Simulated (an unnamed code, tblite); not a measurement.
## A script for B2O3 (GFN2-xTB)

These are simulated results from tblite 0.8.0, not measurements. The cell began as a database structure and was relaxed with r2SCAN in plane waves (unnamed code). All runs are without spin polarisation.

It is orthorhombic, Cmc2_1 (No. 36); a = 7.808 Å, b = 4.617 Å, c = 4.132 Å in the conventional setting, 7.45 Å³ an atom. Around B lie 4 O at 1.38–1.51 Å; around O lie 2 B at 1.38 Å; around O lie 3 B at 1.49–1.51 Å.

tblite solves periodic systems at the zone centre alone, so the script builds a cluster of 1×2×2 conventional cells (80 atoms), which folds in a coarse mesh of k points.

Input script:

```python
import json
from ase import Atoms
from ase.build import make_supercell
from ase.units import Bohr, GPa, Hartree
from tblite.interface import Calculator

atoms = Atoms(['B', 'B', 'B', 'B', 'O', 'O', 'O', 'O', 'O', 'O'],
              cell=[[3.904164, -2.308453, 0.0], [3.904164, 2.308453, 0.0], [0.0, -0.0, 4.132016]],
              scaled_positions=[[0.324183, 0.005923, 0.432197], [0.675817, 0.994077, 0.932197], [0.005923, 0.324183, 0.932197], [0.994077, 0.675817, 0.432197], [0.24535, 0.75465, 0.499709], [0.75465, 0.24535, 0.999709], [0.660488, 0.92124, 0.581647], [0.339512, 0.07876, 0.081647], [0.92124, 0.660488, 0.081647], [0.07876, 0.339512, 0.581647]],
              pbc=True)
cluster = make_supercell(atoms, [[1, 1, 0], [2, -2, 0], [0, 0, -2]])
calc = Calculator('GFN2-xTB', cluster.numbers, cluster.positions / Bohr, lattice=cluster.cell[:] / Bohr, periodic=cluster.pbc)
calc.set('temperature', 0.02 / Hartree)
calc.set('max-iter', 150)
res = calc.singlepoint()
levels = res.get('orbital-energies') * Hartree
nv = round(res.get('orbital-occupations').sum() / 2)
cells = len(cluster) // len(atoms)
out = {'energy_per_cell': res.get('energy') * Hartree / cells, 'homo': levels[nv - 1], 'lumo': levels[nv],
       'stress': (-res.get('virial') * Hartree / cluster.get_volume() / GPa).tolist(), 'charges': res.get('charges')[:len(atoms)].tolist(), 'electrons': 2 * nv / cells}
json.dump(out, open('results.json', 'w'))
for key, value in out.items():
    print(key, value)
```

Command: `python run.py`.

The log:

```
------------------------------------------------------------
  cycle        total energy    energy error   density error
------------------------------------------------------------
      1     -232.3627510070  -2.3317773E+02   4.2750154E-01
      2     -238.1766722056  -5.8139212E+00   2.2356489E-01
      3     -238.5184963276  -3.4182412E-01   8.6929176E-02
      4     -238.5685594143  -5.0063087E-02   1.8789901E-02
      5     -238.5577875538   1.0771860E-02   1.6186087E-02
      6     -238.5788884193  -2.1100865E-02   4.5186368E-03
      7     -238.5802305061  -1.3420868E-03   1.2527554E-03
      8     -238.5803186771  -8.8171048E-05   5.4716743E-04
      9     -238.5803452026  -2.6525435E-05   3.3480540E-05
     10     -238.5803445668   6.3572878E-07   8.4623042E-05
     11     -238.5803452080  -6.4117066E-07   6.1936898E-06
------------------------------------------------------------

energy_per_cell -811.5127339102594
homo -13.704692061037699
lumo -4.979051329499327
stress [[8.773684122236839, -3.6618647421578615e-09, -1.9521599955397873e-07], [-3.661864462914457e-09, 10.666412296350458, 3.7181052063523747e-06], [-1.952159996492284e-07, 3.7181052062413117e-06, 11.939406640489663]]
charges [0.6597680263455481, 0.6597664987552585, 0.6597664379715857, 0.6597680887139539, -0.49094267582771867, -0.4909423469828591, -0.41429787656003225, -0.41429722497237154, -0.41429779061844996, -0.41429731098090605]
electrons 48.0
```

The cycle table is in hartree for the whole cluster, and the lines after it are in eV (the energy for one cell). The printed stress is in GPa and positive in compression, and the pressure is its mean diagonal.

GFN2-xTB gives a gap of 8.73 eV. On the same cell, plane-wave PBE (unnamed code, 6×6×6 k points and the special points) gives a gap of 8.63 eV and r2SCAN a gap of 9.36 eV; on shared hosts these took about 15 and 33 core-seconds on the 10-atom cell. Semilocal gaps usually lie below measured ones. xTB was fitted to molecules, so gaps, charges and pressures of solids can be far off, and the gap also depends on the size of the cluster.

The same script was run on cells scaled at fixed shape and fractional coordinates:

```csv
volume (Å³/atom),energy (meV/atom),"pressure (GPa, positive in compression)",gap (eV)
6.55,178.5,58.30,11.00
7.00,56.2,30.79,9.76
7.45,0.0,10.46,8.73
7.89,-6.9,-4.79,7.84
8.34,23.2,-16.32,7.08
```

A Birch-Murnaghan fit puts the minimum at 7.74 Å³/atom, 3.9 % above the given cell, with a bulk modulus of 252 GPa at fixed shape.

xTB was fitted mostly to molecules, and a small cluster samples few k points, so gaps, pressures and kinks along a curve can be far from a solid's.
